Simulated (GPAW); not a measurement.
# MoP (P-6m2) in GPAW: further runs

One crystal, MoP, is run at these levels: PBE+U, PBEsol, LDA, optB88-vdW; tasks: band structure.

Everything below comes from runs of GPAW 26.7.0. Logs are shortened: lines on timing, memory, paths and dates and some standing lists are left out, and cuts for length are marked. The log counts tension as positive stress, the text compression.

## Step 1: Starting point

It takes space group P-6m2 (No. 187, hexagonal). Conventional cell: a = 3.223 Å, b = 3.223 Å, c = 3.191 Å, α = 90.00°, β = 90.00°, γ = 120.00°. Mo (site symmetry -6m2) has 6 P at 2.45 Å as nearest neighbours. P (site symmetry -6m2) has 6 Mo at 2.45 Å as nearest neighbours.

## Step 2: Band structure, PBE+U

File run.py:

```python
from ase.dft.bandgap import bandgap
from ase.io import read, write
from ase.units import GPa
from gpaw import GPAW, PW

atoms = read('POSCAR')

calc = GPAW(mode=PW(600),
            xc='PBE',
            kpts={'size': (7, 7, 6), 'gamma': True},
            occupations={'name': 'fermi-dirac', 'width': 0.05},
            setups={'Mo': ':d,1.0'},
            nbands=20,
            convergence={'density': 1e-05, 'energy': 1e-05},
            maxiter=150,
            txt='gpaw.txt')
atoms.calc = calc
energy = atoms.get_potential_energy()
forces = atoms.get_forces()
stress = atoms.get_stress()
calc.write('gs.gpw')
write('result.traj', atoms)
print(f'Energy: {energy:.6f} eV')
print('Forces (eV/A):')
print(forces.round(4))
print('Stress (GPa):', (stress / GPa).round(3))
print('Fermi level:', round(calc.get_fermi_level(), 4), 'eV')
print(f'Gap: {bandgap(calc)[0]:.4f} eV, direct: {bandgap(calc, direct=True)[0]:.4f} eV')

path = atoms.cell.bandpath('GMKGALHA,LM,KH', npoints=100, eps=1e-4)
bs_calc = calc.fixed_density(kpts=path, symmetry='off', nbands=30,
                             convergence={'bands': 'CBM+6.0', 'eigenstates': 1e-6}, txt='bands.txt')
bs = bs_calc.band_structure()
bs.write('bs.json')
print(f'Gap on the path: {bandgap(bs_calc)[0]:.4f} eV')
```

File POSCAR:

```
MoP
1.0
    3.2230000000      0.0000000000      0.0000000000
   -1.6115000000      2.7911998764      0.0000000000
    0.0000000000      0.0000000000      3.1910000000
Mo P
1 1
Direct
    0.0000000000      0.0000000000      0.0000000000
    0.3333333333      0.6666666667      0.5000000000
```

Potentials or basis: GPAW PAW data sets (gpaw-data 1.2.1), pw.

Command:

```sh
$ OMP_NUM_THREADS=1 python run.py
```

gpaw.txt:

```text
__  _  _
 | _ |_)|_||  |
 |__||  | ||/\| - 26.7.0

Input parameters:
  mode=PW(ecut=600.0),
  convergence={'density': 1e-05, 'energy': 1e-05},
  kpts=MonkhorstPack(size=(7, 7, 6), gamma=True),
  maxiter=150,
  nbands=20,
  occupations=Occupations(name='fermi-dirac', width=0.05),
  setups={'Mo': ':d,1.0'},
  xc=XC(name='PBE')

Diagonalizing LCAO Hamiltonian
Converting LCAO to pw mode

         P

       Mo

Atoms  # Å, Bohr magnetons
|   | symbol |         x |        y |        z |    initial magnetic moments |
|---|--------|-----------|----------|----------|-----------------------------|
| 0 |     Mo |  0.000000 | 0.000000 | 0.000000 | ( 0.0000,  0.0000,  0.0000) |
| 1 |      P | -0.000000 | 1.860800 | 1.595500 | ( 0.0000,  0.0000,  0.0000) |

Unit cell  # Å
| periodic |         x |        y |        z |  lengths |     angles |
|----------|-----------|----------|----------|----------|------------|
|      yes |  3.223000 | 0.000000 | 0.000000 | 3.223000 |  90.000000 |
|      yes | -1.611500 | 2.791200 | 0.000000 | 3.223000 |  90.000000 |
|      yes |  0.000000 | 0.000000 | 3.191000 | 3.191000 | 120.000000 |

Number of symmetries: 12
Symmetry operations  # r_c * U_cc + t_c -> r_c
|    | kind |            matrix            |
|----|------|------------------------------|
|  0 |  σ   |  1, 1, 0,  0,-1, 0,  0, 0, 1 |
|  1 |  C2  |  1, 1, 0,  0,-1, 0,  0, 0,-1 |
|  2 |  E   |  1, 0, 0,  0, 1, 0,  0, 0, 1 |
|  3 |  σ   |  1, 0, 0,  0, 1, 0,  0, 0,-1 |
|  4 |  C3  |  0, 1, 0, -1,-1, 0,  0, 0, 1 |
|  5 |  S3  |  0, 1, 0, -1,-1, 0,  0, 0,-1 |
|  6 |  σ   |  0,-1, 0, -1, 0, 0,  0, 0, 1 |
|  7 |  C2  |  0,-1, 0, -1, 0, 0,  0, 0,-1 |
|  8 |  σ   | -1, 0, 0,  1, 1, 0,  0, 0, 1 |
|  9 |  C2  | -1, 0, 0,  1, 1, 0,  0, 0,-1 |
| 10 |  C3  | -1,-1, 0,  1, 0, 0,  0, 0, 1 |
| 11 |  S3  | -1,-1, 0,  1, 0, 0,  0, 0,-1 |

BZ-sampling:
  Number of BZ points: 294
  Number of IBZ points: 32

  Monkhorst-Pack size: [7, 7, 6]
  Monkhorst-Pack shift: [0.0, 0.0, 0.08333333333333333]

K-points  # in reciprocal-cell coordinates
|     |                                coordinates |     weight |
|-----|--------------------------------------------|------------|
|   0 | (  0.00000000,   0.00000000,   0.00000000) | 0.00340136 |
|   1 | (  0.00000000,   0.00000000,   0.16666667) | 0.00680272 |
|   2 | (  0.00000000,   0.00000000,   0.33333333) | 0.00680272 |
|   3 | (  0.00000000,   0.00000000,   0.50000000) | 0.00340136 |
|   4 | (  0.14285714,   0.00000000,   0.00000000) | 0.02040816 |
|   5 | (  0.14285714,   0.00000000,   0.16666667) | 0.04081633 |
|   6 | (  0.14285714,   0.00000000,   0.33333333) | 0.04081633 |
|   7 | (  0.14285714,   0.00000000,   0.50000000) | 0.02040816 |
|   8 | (  0.28571429,  -0.14285714,   0.00000000) | 0.02040816 |
|   9 | (  0.28571429,  -0.14285714,   0.16666667) | 0.04081633 |
| ... |                                            |            |
|  31 | (  0.42857143,   0.42857143,   0.50000000) | 0.02040816 |

Plane wave coefficients: 972
Cutoff: 600.0 eV

Spin-components: 1 (collinear spins)
Bands:           20
Projectors:      11
Spin-degeneracy: 2
Datatype:        complex128

Parallelization:
  kpt:    1
  domain: 1
  band:   1

Density:
  Valence electrons: 19.0
  Components: 1
  Grid points: [20 20 20]
  Charge: 0.0  # |e|

Potential:
  Grid points: [20 20 20]

species:
  Mo:
    name:    Molybdenum
    Z:       42.0
    valence: 14
    core:    28
    charge:  0.0  # [|e|]
    Hubbard: {U: 1.0,  # eV
              l: 2,
              scale: True}
    compensation charges:
      type: gauss
      rc: 0.38  # [Å]
      lmax: 2
    cutoffs:
      filter: 2.16  # [Å]
      core: 1.42  # [Å]
    projectors
    | kind |    occ | energy [eV] | rcut [Å] |
    |------|--------|-------------|----------|
    |   4s |  2.000 |     -64.307 |    1.238 |
    |   5s |  1.000 |      -4.084 |    1.238 |
    |   4p |  6.000 |     -38.491 |    1.296 |
    |   5p |  0.000 |      -1.044 |    1.296 |
    |   4d |  5.000 |      -3.754 |    1.296 |
    |    d |        |      23.458 |    1.296 |

    Using partial waves for Mo as LCAO basis

  P:
    name:    Phosphorus
    Z:       15.0
    valence: 5
    core:    10
    charge:  0.0  # [|e|]
    compensation charges:
      type: gauss
      rc: 0.30  # [Å]
      lmax: 2
    cutoffs:
      filter: 1.69  # [Å]
      core: 1.81  # [Å]
    projectors
    | kind |    occ | energy [eV] | rcut [Å] |
    |------|--------|-------------|----------|
    |   3s |  2.000 |     -13.968 |    0.953 |
    |   3p |  3.000 |      -5.506 |    0.953 |
    |    s |        |      13.244 |    0.953 |
    |    p |        |      21.705 |    0.953 |
    |    d |        |       0.000 |    0.953 |

    Using partial waves for P as LCAO basis

Reference energy: -119436.986290  # eV

eigensolver:
  PPCG
  Converge bands: occupied
  niter=2

density mixing:
  MSR1-Mixer
  Pratt-step length: 0.05
  Maximum mixing coefficient: 0.75
  Old densities: 10
  SVD Regularization: 0.005
  Good broyden scale: 1.0
  Trust region scale: 1.0
  Backstep threshold: 4.0
  History deletion threshold: 6.0
  Fourier metric: weight=20.0, sigma=0.015

occupation numbers:
  Fermi-Dirac:
    width: 0.0500  # eV

poisson solver:
  ecut: 4800.0  # eV

xc functional:
  name: PBE with 2 nearest neighbor stencil

convergence criteria:
- Maximum integral of absolute [dens]ity change: 1e-05 electrons / valence electron
- Maximum [total energy] change in last 3 cyles: 1e-05 eV / valence electron
- Maximum integral of absolute [eigenst]ate change: 4e-08 eV^2 / valence electron
maximum number of iterations: 150

SCF iterations
|iter     | |      energy | eigst |  dens |
|---------|-|-------------|-------|-------|
|iter:   1| |  -17.887279 | +0.53 |       |
|iter:   2| |  -17.549467 | -1.89 | -0.98 |
|iter:   3| |  -16.739531 | -1.25 | -1.05 |
|iter:   4| |  -16.736001 | -2.90 | -1.63 |
|iter:   5| |  -16.741130 | -3.11 | -1.91 |
|iter:   6| |  -16.741355 | -4.54 | -2.57 |
|iter:   7| |  -16.741368 | -5.80 | -3.35 |
|iter:   8| |  -16.741369c| -7.32 | -4.05 |
|iter:   9| |  -16.741369c| -7.63c| -4.78 |
|iter:  10| |  -16.741369c| -8.78c| -5.43c|

Converged in 10 steps
Energy contributions relative to reference atoms: (reference = -119436.986290)

Energy contributions:
  Kinetic:          -3.695688
  Coulomb:           0.277886
  Zero:             -0.324961
  External:          0.000000
  Xc:              -12.994194
  Entropy:          -0.008826
  Spinorbit:         0.000000
  ----------------------------
  Free energy:     -16.745782
  Extrapolated:    -16.741369

dipole moment: (-7.863408, -9.325312, -11.888441)  # |e|*Ang

Fermi level: 12.346
Eigenvalues  # (at kpt = [0.000, 0.000, 0.000])
| band index |      eig [eV] | occ [0-2] |
|------------|---------------|-----------|
|          0 |       -48.786 |     2.000 |
|          1 |       -22.995 |     2.000 |
|          2 |       -22.753 |     2.000 |
|          3 |       -22.753 |     2.000 |
|          4 |        -1.469 |     2.000 |
|          5 |         8.401 |     2.000 |
[... 9 lines left out ...]
|         15 |        21.373 |     0.000 |
|         16 |        21.467 |     0.000 |
|        ... |               |           |
|         19 |        30.774 |     0.000 |

No gap
No difference between direct/indirect transitions

Forces  # eV/Ang
|       x |       y |       z |
|---------|---------|---------|
| 0.00000 | 0.00000 | 0.00000 |  # Mo   0
| 0.00000 | 0.00000 | 0.00000 |  # P    1

Stress tensor  # eV/Ang^3
|         x |         y |         z |
|-----------|-----------|-----------|
| -0.019367 |  0.000000 |  0.000000 |
|  0.000000 | -0.019367 |  0.000000 |
|  0.000000 |  0.000000 | -0.014360 |

# Writing to gs.gpw (mode='')
```

It took 17 s on 1 thread of INTEL XEON PLATINUM 8581C at 2.10GHz (Emerald Rapids), shared host; peak memory 0.24 GiB.

Results:

```yaml
Free_energy: -16.7458 eV
Pressure: 2.8 GPa
Band_gap_along_the_path: none (metal or under the smearing width)
```

Stress tensor (GPa, compression positive):
```
3.10 0.00 0.00
0.00 3.10 0.00
0.00 0.00 2.30
```

Levels at the corners of the path, in eV from the Fermi level:
| point | band 5 | band 6 | band 7 | band 8 | band 9 | band 10 | band 11 | band 12 | band 13 | band 14 |
| --- | --- | --- | --- | --- | --- | --- | --- | --- | --- | --- |
| Γ | -13.82 | -3.95 | -3.17 | -3.17 | -0.62 | 0.31 | 0.31 | 4.22 | 4.22 | 5.69 |
| M | -11.19 | -7.12 | -3.84 | -3.55 | -1.18 | -0.38 | 1.81 | 2.50 | 4.72 | 6.24 |
| K | -10.76 | -6.40 | -5.15 | -3.66 | -1.46 | 0.03 | 0.87 | 0.90 | 6.86 | 8.92 |
| Γ | -13.82 | -3.95 | -3.17 | -3.17 | -0.62 | 0.31 | 0.31 | 4.22 | 4.22 | 5.69 |
| A | -11.41 | -7.69 | -2.64 | -2.64 | -1.55 | -1.55 | 1.53 | 3.02 | 3.02 | 8.01 |
| L | -10.97 | -6.00 | -5.20 | -4.33 | -0.92 | 1.52 | 2.04 | 3.60 | 5.18 | 6.25 |
| H | -10.70 | -6.77 | -5.58 | -3.17 | -1.19 | 1.75 | 3.31 | 4.29 | 4.42 | 5.05 |
| A | -11.41 | -7.69 | -2.64 | -2.64 | -1.55 | -1.55 | 1.53 | 3.02 | 3.02 | 8.01 |
| L | -10.97 | -6.00 | -5.20 | -4.33 | -0.92 | 1.52 | 2.04 | 3.60 | 5.18 | 6.25 |
| M | -11.19 | -7.12 | -3.84 | -3.55 | -1.18 | -0.38 | 1.81 | 2.50 | 4.72 | 6.24 |
| K | -10.76 | -6.40 | -5.15 | -3.66 | -1.46 | 0.03 | 0.87 | 0.90 | 6.86 | 8.92 |
| H | -10.70 | -6.77 | -5.58 | -3.17 | -1.19 | 1.75 | 3.31 | 4.29 | 4.42 | 5.05 |

Caveat: U without spin polarisation on a metal has little footing; the U is typed as a test and isn't derived for this compound.

## Step 3: Band structure, PBEsol, spin-orbit coupling, no magnetisation

Changes to run.py since step 2:

```diff
@@ -1,13 +1,24 @@
+import numpy as np
 from ase.dft.bandgap import bandgap
-from ase.io import read, write
+from ase.io import write
+from ase.spacegroup import crystal
 from ase.units import GPa
-from gpaw import GPAW, PW
+from gpaw import GPAW, PW, setup_paths
+from gpaw.spinorbit import soc_eigenstates
 
-atoms = read('POSCAR')
+setup_paths.insert(0, '.')
+
+# Mo 1a
+# P 1d
+atoms = crystal(['Mo', 'P'],
+                basis=[[0.0, 0.0, 0.0],
+                       [0.3333333333, 0.6666666667, 0.5]],
+                spacegroup=187, setting=1,  # P-6m2
+                cellpar=[3.223, 3.223, 3.191, 90.0, 90.0, 120.0],
+                primitive_cell=True)
 
 calc = GPAW(mode=PW(600),
-            xc='PBE',
+            xc='PBEsol',
             kpts={'size': (7, 7, 6), 'gamma': True},
             occupations={'name': 'fermi-dirac', 'width': 0.05},
-            setups={'Mo': ':d,1.0'},
             nbands=20,
@@ -29,3 +40,3 @@
 
-path = atoms.cell.bandpath('GMKGALHA,LM,KH', npoints=100, eps=1e-4)
+path = atoms.cell.bandpath('GMKGALHA,LM,KH', npoints=60, eps=1e-4)
 bs_calc = calc.fixed_density(kpts=path, symmetry='off', nbands=30,
@@ -35 +46,7 @@
 print(f'Gap on the path: {bandgap(bs_calc)[0]:.4f} eV')
+
+soc = soc_eigenstates(bs_calc, theta=0, phi=0)
+np.savetxt('soc_bands.dat', soc.eigenvalues(), fmt='%.4f')
+mesh = soc_eigenstates('gs.gpw', theta=0, phi=0)
+np.savetxt('soc_mesh.dat', mesh.eigenvalues(), fmt='%.4f')
+print('Fermi level with spin-orbit coupling:', round(mesh.fermi_level, 4), 'eV')
```

Potentials or basis: PAW data sets generated in the run's folder for this functional, pw.

Command:

```sh
$ gpaw-setup -f PBEsol Mo P
$ OMP_NUM_THREADS=1 python run.py
```

gpaw.txt:

```text
__  _  _
 | _ |_)|_||  |
 |__||  | ||/\| - 26.7.0

Input parameters:
  mode=PW(ecut=600.0),
  convergence={'density': 1e-05, 'energy': 1e-05},
  kpts=MonkhorstPack(size=(7, 7, 6), gamma=True),
  maxiter=150,
  nbands=20,
  occupations=Occupations(name='fermi-dirac', width=0.05),
  xc=XC(name='PBEsol')

Diagonalizing LCAO Hamiltonian
Converting LCAO to pw mode

         P

       Mo

Atoms  # Å, Bohr magnetons
|   | symbol |         x |        y |        z |    initial magnetic moments |
|---|--------|-----------|----------|----------|-----------------------------|
| 0 |     Mo |  0.000000 | 0.000000 | 0.000000 | ( 0.0000,  0.0000,  0.0000) |
| 1 |      P | -0.000000 | 1.860800 | 1.595500 | ( 0.0000,  0.0000,  0.0000) |

Unit cell  # Å
| periodic |         x |        y |        z |  lengths |     angles |
|----------|-----------|----------|----------|----------|------------|
|      yes |  3.223000 | 0.000000 | 0.000000 | 3.223000 |  90.000000 |
|      yes | -1.611500 | 2.791200 | 0.000000 | 3.223000 |  90.000000 |
[... 161 lines left out ...]
|iter:   9| |  -19.352678c| -7.68c| -4.92 |
|iter:  10| |  -19.352678c| -8.91c| -5.53c|

Converged in 10 steps
Energy contributions relative to reference atoms: (reference = -119361.602977)

Energy contributions:
  Kinetic:          -6.314716
  Coulomb:           2.670793
  Zero:             -0.326031
  External:          0.000000
  Xc:              -15.378142
  Entropy:          -0.009166
  Spinorbit:         0.000000
  ----------------------------
  Free energy:     -19.357260
  Extrapolated:    -19.352678

dipole moment: (-7.889990, -9.342367, -11.916224)  # |e|*Ang

Fermi level: 12.257
Eigenvalues  # (at kpt = [0.000, 0.000, 0.000])
| band index |      eig [eV] | occ [0-2] |
|------------|---------------|-----------|
|          0 |       -48.810 |     2.000 |
|          1 |       -23.040 |     2.000 |
|          2 |       -22.800 |     2.000 |
|          3 |       -22.800 |     2.000 |
|          4 |        -1.563 |     2.000 |
|          5 |         8.156 |     2.000 |
[... 9 lines left out ...]
|         15 |        21.265 |     0.000 |
|         16 |        21.287 |     0.000 |
|        ... |               |           |
|         19 |        30.596 |     0.000 |

No gap
No difference between direct/indirect transitions

Forces  # eV/Ang
|        x |       y |       z |
|----------|---------|---------|
| -0.00000 | 0.00000 | 0.00000 |  # Mo   0
|  0.00000 | 0.00000 | 0.00000 |  # P    1

Stress tensor  # eV/Ang^3
|        x |        y |        z |
|----------|----------|----------|
| 0.017194 | 0.000000 | 0.000000 |
| 0.000000 | 0.017194 | 0.000000 |
| 0.000000 | 0.000000 | 0.029982 |

# Writing to gs.gpw (mode='')
```

stdout:

```text
Energy: -19.352678 eV
Forces (eV/A):
[[-0.  0.  0.]
 [ 0.  0.  0.]]
Stress (GPa): [2.755 2.755 4.804 0.    0.    0.   ]
Fermi level: 12.2568 eV
Gap: 0.0000 eV, direct: 0.0000 eV
Gap on the path: 0.0000 eV
Fermi level with spin-orbit coupling: 12.258 eV
```

bands.txt:

```text
Diagonalizing LCAO Hamiltonian
Converting LCAO to pw mode
convergence criteria:
- Maximum integral of absolute [eigenst]ate change: 1e-06 eV^2 / valence electron
maximum number of iterations: 150

SCF iterations
|iter     | |      energy | eigst |  dens |
|---------|-|-------------|-------|-------|
|iter:   1| |             | +0.59 |       |
[... 64 lines left out ...]
         [0.33333333, 0.33333333, 0.        ],
         [0.33333333, 0.33333333, 0.07142857],
         [0.33333333, 0.33333333, 0.14285714],
         [0.33333333, 0.33333333, 0.21428571],
         [0.33333333, 0.33333333, 0.28571429],
         [0.33333333, 0.33333333, 0.35714286],
         [0.33333333, 0.33333333, 0.42857143],
         [0.33333333, 0.33333333, 0.5       ]])),
  maxiter=150,
  nbands=30,
  occupations=Occupations(name='fermi-dirac', width=0.05),
  symmetry=Symmetry(point_group=False, time_reversal=False),
  xc=XC(name='PBEsol')
```

Wall time 16 s (1 thread of INTEL XEON PLATINUM 8581C at 2.10GHz (Emerald Rapids), shared host); peak memory 0.23 GiB.

What came out:

- Free energy: -19.3573 eV
- Pressure: -3.4 GPa
- Band gap along the path: none (metal or under the smearing width)

Levels at the corners of the path, in eV from the Fermi level:
| point | band 15 | band 16 | band 17 | band 18 | band 19 | band 20 | band 21 | band 22 |
| --- | --- | --- | --- | --- | --- | --- | --- | --- |
| Γ | -3.16 | -3.16 | -0.61 | -0.61 | 0.31 | 0.31 | 0.41 | 0.41 |
| M | -3.65 | -3.65 | -1.18 | -1.18 | -0.33 | -0.33 | 1.78 | 1.78 |
| K | -3.65 | -3.61 | -1.47 | -1.39 | -0.06 | 0.09 | 0.73 | 0.74 |
| Γ | -3.16 | -3.16 | -0.61 | -0.61 | 0.31 | 0.31 | 0.41 | 0.41 |
| A | -2.58 | -2.58 | -1.65 | -1.65 | -1.51 | -1.51 | 1.37 | 1.37 |
| L | -4.31 | -4.31 | -0.97 | -0.97 | 1.50 | 1.50 | 1.86 | 1.86 |
| H | -3.18 | -3.16 | -1.25 | -1.20 | 1.56 | 1.57 | 3.33 | 3.42 |
| A | -2.58 | -2.58 | -1.65 | -1.65 | -1.51 | -1.51 | 1.37 | 1.37 |
| L | -4.31 | -4.31 | -0.97 | -0.97 | 1.50 | 1.50 | 1.86 | 1.86 |
| M | -3.65 | -3.65 | -1.18 | -1.18 | -0.33 | -0.33 | 1.78 | 1.78 |
| K | -3.65 | -3.61 | -1.47 | -1.39 | -0.06 | 0.09 | 0.73 | 0.74 |
| H | -3.18 | -3.16 | -1.25 | -1.20 | 1.56 | 1.57 | 3.33 | 3.42 |

Caveat: spin-orbit coupling was added after a scalar SCF, so levels and gaps hold it while energy, forces, pressure and moments don't; this program's spin-orbit splittings come out too wide for heavy elements.

(Continued in part 2 of 3.)
